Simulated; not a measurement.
Mg2Ge:

```
CELL_PARAMETERS angstrom
0.00000 3.18900 3.18900
3.18900 0.00000 3.18900
3.18900 3.18900 0.00000
ATOMIC_POSITIONS crystal
Ge 0.00000 0.00000 0.00000
Mg 0.75000 0.75000 0.75000
Mg 0.25000 0.25000 0.25000
```

Base run:

```yaml
Program: an electronic-structure code
Functional: PBE
Potentials_or_basis: built-in PAW
Cutoff: "420 eV (not typed: the program's choice for these potentials)"
k_mesh: 5 × 5 × 5
Occupations: fermi-dirac, width 0.05 eV
Spin: spin-orbit coupling, no magnetisation
```

Its results: pressure 0.9 GPa.

Task: The run is repeated on the same cell with these changes: functional from PBE to PBEsol. What comes out?

Result: Pressure -0.5 GPa.

PBEsol binds more tightly than PBE, so the same cell stands under less pressure.

Caveats: the PAW data sets come from PBE, with cores solved anew for the run's functional, which leaves a small shift of forces and pressure (some runs).

Of two timed runs behind this (inputs of 3 atoms), the shorter took 42 s of wall time and the longer 44 s, on one thread of Intel Xeon at 2.3 GHz. The hosts were shared, and the program was a development build.
